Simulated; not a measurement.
# Stationary points along a deformation path in TlS

Method: DFT PBE+D3(BJ), scalar-relativistic, plane waves, PAW. Settings: plane waves to 420 eV, k-mesh 14×14×14 (Γ-centred), Gaussian smearing 0.15 eV. Spin–orbit coupling is left out, which can shift energies with elements as heavy as these. No spin polarisation. Energies are free energies at this smearing, counted from the undisturbed cell; pressure is positive in compression.

The undisturbed cell (as given, not relaxed at this level; it stands at -1.9 GPa, and it needn't be the usual structure):

```yaml
crystal:
  lattice:
    - [3.59564, 0.00000, 0.00000]
    - [0.00000, 3.59564, 0.00000]
    - [0.00000, 0.00000, 3.59564]
  atoms:
    - { symbol: Tl, position: [0.50000, 0.50000, 0.50000] }
    - { symbol: S, position: [0.00000, 0.00000, 0.00000] }
```

At fixed volume and fractional coordinates, lengths along (0.000, 0.000, 1.000) are scaled against those across it; ρ is that ratio over its starting value. V = 23.243 Å³/atom. Δσ is the stress along the axis less the mean stress across it (compression positive).

```csv
ρ,ΔE (meV/atom),Δσ (GPa),space group
0.707,107.0,5.45,P4/mmm
0.780,73.6,3.68,P4/mmm
0.850,44.0,3.57,P4/mmm
0.920,13.5,3.49,P4/mmm
1.000,0.0,0.00,Pm-3m
1.200,95.6,-8.20,P4/mmm
1.300,147.8,-4.81,P4/mmm
1.414,176.6,-2.88,P4/mmm
```

Question: How does the stress give the slope of the energy, and where is the energy stationary?

Answer: Along the path d ln(length) is 2/3 d ln ρ on the axis and −1/3 d ln ρ across it, so dE/d ln ρ = −(2/3) V Δσ: the energy falls with ρ where Δσ is positive. Δσ vanishes or changes sign at ρ = 1.000 (Pm-3m), a minimum at 0.0 meV/atom. Pairs of stationary points between two samples would go unseen, and could change a minimum read from distant neighbours into a maximum. At ρ = 1.000 the cell is cubic, where symmetry alone makes the stress isotropic and the slope zero.

Question: Integrate that slope from ρ = 1 to 0.780 by the trapezoid rule.

Answer: With V/N in Å³ and 1 eV/Å³ = 160.2 GPa the slopes at ρ = 1.000, 0.920, 0.850, 0.780 are 0, -338, -346, -356 meV/atom per unit of ln ρ. The steps add 14.1 + 27.0 + 30.1 = 71.3 meV/atom, against 73.6 from the energies; the trapezoid rule misses the curvature of the slope within each step.

In a metal these slopes depend on the k mesh and the smearing.

Run times: 8 of the runs behind this (PBE+D3(BJ) single point; inputs of 2 atoms) took 3.1 to 7.3 s of wall time each (median 6.7 s), on one thread (processor not recorded). Launch command: `dft run input.yaml --threads 1 --pin off --max-ram 1228MiB --backend cpu --events-out ev --progress --plain --runs-dir out`. The program was a development build.
